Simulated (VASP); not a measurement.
A run of VASP 6.6.1:

The input INCAR:

```
ALGO = Normal
EDIFF = 1E-6
ENCUT = 520
GGA = PE
ISIF = 2
ISMEAR = 1
LASPH = True
LCHARG = False
LREAL = False
LWAVE = False
NBANDS = 33
NELM = 100
PREC = Accurate
SIGMA = 0.05
```

File KPOINTS:

```
k-points
0
Gamma
  6 6 6
```

File POSCAR:

```
Ca3GeO
1.0
    4.7280000000      0.0000000000      0.0000000000
    0.0000000000      4.7280000000      0.0000000000
    0.0000000000      0.0000000000      4.7280000000
Ca Ge O
3 1 1
Direct
    0.5000000000      0.5000000000      0.0000000000
    0.0000000000      0.5000000000      0.5000000000
    0.5000000000      0.0000000000      0.5000000000
    0.0000000000      0.0000000000      0.0000000000
    0.5000000000      0.5000000000      0.5000000000
```

Potentials or basis: VASP PAW PBE potentials, release 64 (Ca_sv, Ge_d, O).

Run with:

```console
$ cat potpaw_PBE.64/Ca_sv/POTCAR potpaw_PBE.64/Ge_d/POTCAR potpaw_PBE.64/O/POTCAR > POTCAR
$ mpirun -np 1 vasp_std > vasp.out
```

Hardware: 1 thread of Intel(R) Xeon(R) 6975P-C (Granite Rapids), with other jobs on the host.

Problem. How long does it take, and how much memory?

Solution. Run time: 55 s on 1 thread of Intel(R) Xeon(R) 6975P-C (Granite Rapids) (shared host), peak memory 0.23 GiB. Counts: scf iterations 14, k points 20.
